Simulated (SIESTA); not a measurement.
**CaH2O2 (Portlandite) under changes of volume**

One of the cells (10.957 Å³/atom); the others are scaled copies at fixed shape and fractional positions:

```
CELL_PARAMETERS angstrom
3.58900 0.00000 0.00000
-1.79450 3.10817 0.00000
0.00000 0.00000 4.91100
ATOMIC_POSITIONS crystal
Ca 0.00000 0.00000 0.00000
O 0.66667 0.33333 0.23410
O 0.33333 0.66667 0.76590
H 0.66667 0.33333 0.42850
H 0.33333 0.66667 0.57150
```

* Program: SIESTA 5.4.2
* Functional: PBEsol
* Potentials or basis: PseudoDojo 0.4 standard (PBEsol files)
* Basis: DZP (energy shift 0.003 Ry; two zetas on semicore shells; d shell added on Ca)
* Grid cutoff: 800 Ry
* Energy shift: 0.003 Ry
* k mesh: 7 × 7 × 4
* Occupations: fermi-dirac, width 0.05 eV
* Spin: no spin polarisation

| volume (Å³/atom) | energy over the lowest point (meV/atom) | pressure (GPa) | gap on the mesh (eV) | largest force (eV/Å) |
| --- | --- | --- | --- | --- |
| 10.299 | 17.54 | 7.6 | 4.33 | 2.822 |
| 10.518 | 8.80 | 5.2 | 4.25 | 2.414 |
| 10.738 | 3.15 | 3.1 | 4.17 | 2.031 |
| 10.957 | ? | ? | ? | ? |
| 11.176 | 0.00 | -0.6 | 4.02 | 1.494 |
| 11.395 | 2.01 | -2.3 | 3.95 | 1.275 |
| 11.614 | 6.11 | -3.7 | 3.88 | 1.066 |

Task: What does the run at 10.957 Å³/atom give?

Result: Energy over the lowest point 0.30 meV/atom; pressure 1.1 GPa; gap on the mesh 4.10 eV; largest force 1.721 eV/Å.

Worked out: A Birch-Murnaghan fit of order 3 (a polynomial in V^(-2/3)) to the other rows has its minimum at 11.09 Å³/atom with B0 = V·E''(V) = 89 GPa and B' = 3.9 at fixed shape and positions, which overstates the stiffness. It gives 0.30 meV/atom at 10.957 Å³/atom, against the run's 0.30, and -dE/dV = 1.1 GPa, against 1.1. A straight line through the other rows of the gap, of slope -3.75 eV per unit of ln V (its deformation potential), gives 4.10 eV, against the run's 4.10.

Energies are extrapolated to zero smearing.

Caveats: the basis of atomic orbitals isn't converged, which shifts pressures, moduli and gaps; forces of over 1 eV/Å show positions far from the minimum, so gaps and moduli don't describe the material at rest.

Timing: 7 timed runs behind this (PBEsol single point; inputs of 5 atoms) needed 43 to 51 s of wall time each (median 47 s), on one thread of Arm Neoverse V2. Launch command of the longest: `siesta < CaH2O2.fdf > CaH2O2.out 2>&1`. The hosts were shared with other jobs, which can slow a run.
